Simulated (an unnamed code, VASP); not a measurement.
# Cross-check of Si53PtN72 (Pt_Si) between VASP and the unnamed code, part 2 of 2

Wanted: the spread between two codes on one cell, functional and k mesh. The cell is taken from a series of runs on this material, whose earlier steps may have relaxed, scaled, displaced or heated it; both programs get it as it stands.

VASP 6.6.1 and the unnamed code.

So far. Step 2 (VASP: single point, PBEsol, pair 1): The run ends at a pressure of 1.86 GPa, with forces up to 1.3 eV/Å.

### Step 5. VASP: single point, PBEsol, pair 2

Level of this step: PBEsol; plane waves and PAW (Si, N, Pt) (VASP).

With cell and atoms fixed, the geometry can't cause a difference; cores, projectors, grids and the points listed under the comparison can.

The input, INCAR:

```
SYSTEM = Si53PtN72
PREC = Accurate
ENCUT = 520
EDIFF = 1E-06
NELM = 120
ISMEAR = -1
SIGMA = 0.01
LREAL = Auto
ALGO = Normal
GGA = PS
NBANDS = 384
LASPH = .TRUE.
LORBIT = 11
LWAVE = .FALSE.
LCHARG = .FALSE.
ISIF = 2
ISYM = 0
GGA_COMPAT = .FALSE.
EFERMI = MIDGAP
KPAR = 4
```

The input, POSCAR:

```
Si53PtN72
1.0
   11.4366858822      6.6029736727      0.0000000000
  -11.4366858822      6.6029736727      0.0000000000
    0.0000000000      0.0000000000      8.7307673276
Si N Pt
53 72 1
Direct
    0.0210058602      0.8066638896      0.2495193615
    0.3536719388      0.4717112868      0.2514476471
[... 7 atom lines left out ...]
    0.1931825544      0.2127209658      0.2505242069
[... 3 atom lines left out ...]
    0.4545391743      0.3131818822      0.2481282670
[... 7 atom lines left out ...]
    0.5573125475      0.6912347554      0.4115367523
[... 1 atom line left out ...]
    0.1374093319      0.4509400592      0.4198232331
[... 2 atom lines left out ...]
    0.1940404937      0.2141959619      0.5832508667
    0.5269404043      0.8780984624      0.5826833258
[... 1 atom line left out ...]
    0.1195378621      0.6450037456      0.5846370337
    0.4533785923      0.3137246609      0.5813632110
[... 2 atom lines left out ...]
    0.6428115279      0.5285891432      0.4135971684
    0.9796362132      0.1938296797      0.4163091935
[... 1 atom line left out ...]
    0.3486901191      0.4738786413      0.9149899576
[... 2 atom lines left out ...]
    0.5462269018      0.6861956505      0.7518343475
[... 1 atom line left out ...]
    0.1321558075      0.4497615079      0.7551386351
[... 2 atom lines left out ...]
    0.1928263700      0.2135228154      0.9156537677
[... 3 atom lines left out ...]
    0.4522205186      0.3141106306      0.9140858284
[... 2 atom lines left out ...]
    0.6464654437      0.5270112920      0.7477253034
    0.9789200556      0.1931417263      0.7509635204
[... 1 atom line left out ...]
    0.3331182847      0.3307302001      0.2452589771
[... 4 atom lines left out ...]
    0.2114844038      0.4548758830      0.2514755745
[... 3 atom lines left out ...]
    0.4166796073      0.5467273171      0.0812151435
[... 5 atom lines left out ...]
    0.5490459946      0.7626963003      0.2477671317
[... 5 atom lines left out ...]
    0.5828864281      0.4474906631      0.2454209216
[... 2 atom lines left out ...]
    0.3323582678      0.3241537532      0.5811915865
[... 1 atom line left out ...]
    0.9952034332      0.3315449533      0.4122005429
[... 1 atom line left out ...]
    0.6787790126      0.6742306060      0.4197947120
    0.1904916096      0.4412728444      0.5908171320
[... 3 atom lines left out ...]
    0.4688378277      0.5482523523      0.3712357747
[... 1 atom line left out ...]
    0.1215952299      0.5755560702      0.4168109800
    0.4589579458      0.2425138678      0.4141982598
[... 1 atom line left out ...]
    0.2052842222      0.0860832785      0.5838276103
    0.5482184688      0.7589848499      0.5809511516
[... 1 atom line left out ...]
    0.1171691217      0.2073037011      0.4159045551
[... 3 atom lines left out ...]
    0.5796384189      0.4514746231      0.5820833061
[... 2 atom lines left out ...]
    0.3320066612      0.3335245578      0.9157513897
[... 1 atom line left out ...]
    0.9918626699      0.3297692986      0.7571116107
[... 1 atom line left out ...]
    0.6685152771      0.6679082238      0.7489456345
    0.2063800774      0.4508597671      0.9190903816
[... 3 atom lines left out ...]
    0.4252402607      0.5561871321      0.7689853259
[... 1 atom line left out ...]
    0.1198079393      0.5756856323      0.7535727486
    0.4582988670      0.2429266338      0.7493022008
[... 2 atom lines left out ...]
    0.5512642132      0.7625408867      0.9192614920
[... 1 atom line left out ...]
    0.1162781644      0.2064120907      0.7504107687
[... 3 atom lines left out ...]
    0.5775271100      0.4520290669      0.9147382611
[... 1 atom line left out ...]
    0.3603857809      0.4963591849      0.5500090144
```

The input, KPOINTS:

```
Points of the shifted mesh
8
Reciprocal
 0.2500000000  0.2500000000  0.2500000000 1
 0.2500000000  0.2500000000  0.7500000000 1
 0.2500000000  0.7500000000  0.2500000000 1
 0.2500000000  0.7500000000  0.7500000000 1
 0.7500000000  0.2500000000  0.2500000000 1
 0.7500000000  0.2500000000  0.7500000000 1
 0.7500000000  0.7500000000  0.2500000000 1
 0.7500000000  0.7500000000  0.7500000000 1
```

Potentials, in the order of the species: Si, N and Pt (PBE family, release 64).

On the command line:

```console
$ mpirun -np 16 vasp_std
```

Numbers of over 12 decimals in the logs are rounded to 6 here.

The program printed:

```text
[banner, memory and clock lines left out]
running   16 mpi-ranks, on    1 nodes
[...]
[... a notice as in an earlier step ...]

 [... a notice as in an earlier step ...]

 LDA part: xc-table for (Slater+PW92), standard interpolation
 POSCAR, INCAR and KPOINTS ok, starting setup
[...]
entering main loop
       N       E                     dE             d eps       ncg     rms          rms(c)
DAV:   1     0.278182622536E+04    0.27818E+04   -0.28838E+05  6176   0.141E+03
DAV:   2    -0.943064003085E+03   -0.37249E+04   -0.35748E+04  7488   0.303E+02
DAV:   3    -0.121633554336E+04   -0.27327E+03   -0.27097E+03  7432   0.840E+01
DAV:   4    -0.122265055604E+04   -0.63150E+01   -0.62867E+01  7744   0.130E+01
[...]
DAV:  20    -0.107439101954E+04   -0.55766E-05   -0.65644E-06  6272   0.448E-03    0.428E-03
DAV:  21    -0.107439102110E+04   -0.15640E-05   -0.19040E-06  5248   0.256E-03    0.219E-03
DAV:  22    -0.107439102132E+04   -0.21605E-06   -0.42573E-07  4480   0.116E-03
   1 F= -.10743910E+04 E0= -.10743910E+04  d E =-.373372E-04
```

OUTCAR, selected parts (step 5):

```text
  FREE ENERGIE OF THE ION-ELECTRON SYSTEM (eV)
  ---------------------------------------------------
  free  energy   TOTEN  =     -1074.3910213204 eV

  energy  without entropy=    -1074.3909839832  energy(sigma->0) =    -1074.39100265
```

The run ends at a pressure of 1.84 GPa, with forces up to 2.5 eV/Å.

### Step 6. The unnamed code: single point, PBEsol, pair 2

The same cell, functional, mesh and smearing now go to the unnamed code.

The cell is taken from a series of runs on this material, whose earlier steps may have relaxed, scaled, displaced or heated it; both programs get it as it stands.

The input, input.yaml:

```yaml
crystal:
  checkpoint: "../qm2_M2.relax.run"
  host: checkpoint
basis:
  ecutwfc: 420
  xc_grid: 2
hamiltonian:
  xc: pbesol
  pseudopotentials: { kind: paw, paw: { folder: soft_1 }, xc_functional: pbe }
kpoints:
  mp_grid: { grid: [2, 2, 2], shift: [0.5, 0.5, 0.5] }
scf:
  occupations: { method: fermi_dirac, width: 0.01 }
  max_iter: 80
output:
  forces: true
  eigenvalues: true
  charged_corrections: { defect_position: [0.352834, 0.473222, 0.583333] }
checkpoint:
  read: "../qm2_M2.relax.run"
  write: "../qm2_M2.point_neutral.run"
  compress: false
  write_wavefunctions: false
  write_every: 100000
```

On the command line:

```console
$ dft run input.yaml --threads 4 --pin off --max-ram 15073MiB --backend cpu --events-out ev --progress --plain --runs-dir out
```

The program printed:

```text
[...]
Crystal: 126 atoms, lattice volume = 1318.628 Å³
Basis set: ecut = 420 eV, 25805 PW (Γ), exchange–correlation on 180×180×120 points (8 copies of the dense FFT grid, shifted against one another)
Bands: 421, of which v1, the nominal top of the filled ones, is band 295 counted from 1 (294 counted from 0)
Symmetry: 1 space group operations
[...]
k-points: 4 of 8 (time reversal used)
[...]
SCF iter   7: F=—  HF=-72717.944256 eV  |F-HF|=—  |Δ(HF+E_count)|=   4.14e-4  Δρ=2.48e-4  dr2=1.56e-3  ethr=8.62e-7  ⟨swp⟩=2.2  Hψ=2101  notcnv=0  defer=163
[...]
k-point 2: bands = [... 291 lower, 7.9245, 7.9826, 8.1441, 8.1844, 8.3603, 8.6759, 12.8013, 12.8900, ... 43 higher]
  k-point 3: bands = [... 291 lower, 7.9201, 7.9677, 8.1262, 8.1864, 8.3716, 8.6753, 12.7978, 12.9139, ... 43 higher]
```

It took 4.5 min on 4 threads of Arm Neoverse V1, shared host; peak memory 8.6 GiB.

### Step 7. Side by side

What differs besides the data sets and the points named for the pairs above, as far as they apply: the data sets hold 590 valence electrons in the unnamed code (on its PAW soft_1 files) and 582 in VASP. Total energies have different zeros and are not compared.

Compared:

```
              quantity  unnamed  VASP  difference
gap on the k mesh (eV)   0.174  0.172      +0.002
```

Forces on 8 of the 126 atoms, those with the largest forces and the largest differences (eV/Å; atoms numbered as in POSCAR):

```csv
atom,"unnamed code x, y, z","VASP x, y, z"
Si2,"0.228, -0.887, -1.872","0.222, -0.895, -1.861"
Si24,"-1.379, -0.850, -1.492","-1.373, -0.843, -1.499"
Si27,"-0.511, -2.121, 0.008","-0.519, -2.127, 0.010"
Si31,"1.969, 0.909, -0.036","1.971, 0.923, -0.034"
N79,"-2.000, 1.530, -0.380","-1.998, 1.518, -0.375"
N84,"1.577, 1.421, -0.165","1.570, 1.402, -0.157"
N88,"-0.605, -1.209, 1.068","-0.594, -1.197, 1.050"
Pt126,"1.505, -0.783, 1.240","1.504, -0.759, 1.235"
```

The forces differ by 4.0 meV/Å r.m.s., which is 0.9 % of the r.m.s. force of 0.459 eV/Å (both taken over all components). A gap on the mesh is an upper bound, since the band edges may lie between its points; neither run holds spin-orbit coupling, which can move the band edges of a compound of Pt.

### Step 8. What came out

* r.m.s. force difference (single point, PBEsol, pair 1): 3.6 % of the r.m.s. force
* r.m.s. force difference (single point, PBEsol, pair 2): 0.87 % of the r.m.s. force

What this shows: The r.m.s. force difference is 3.6 % of the r.m.s. force (single point, PBEsol, pair 1), beyond the 3 % picked in this series as the mark of a large difference. The data sets hold unlike numbers of valence electrons (590 in the unnamed code and 582 in VASP), so part of the differences may come from the potentials. Such differences can come from data sets, numerical settings and the points named under the comparisons, not from the functional's error against experiment.

[Lines on the potential files, build, host, timing and source positions are cut from VASP's logs without a mark.]

[Logs are printed without paths, hosts, clocks, repeated set-up lines and the standing remarks that a program may print on its own settings, such as how far it seeks lower states.]

[Hosts, paths, dates, database ids (printed as entryN), source tags and the programs' standing remarks are cut or masked in the printed files.]

[VASP runs that did not converge can be left out without a line of their own.]
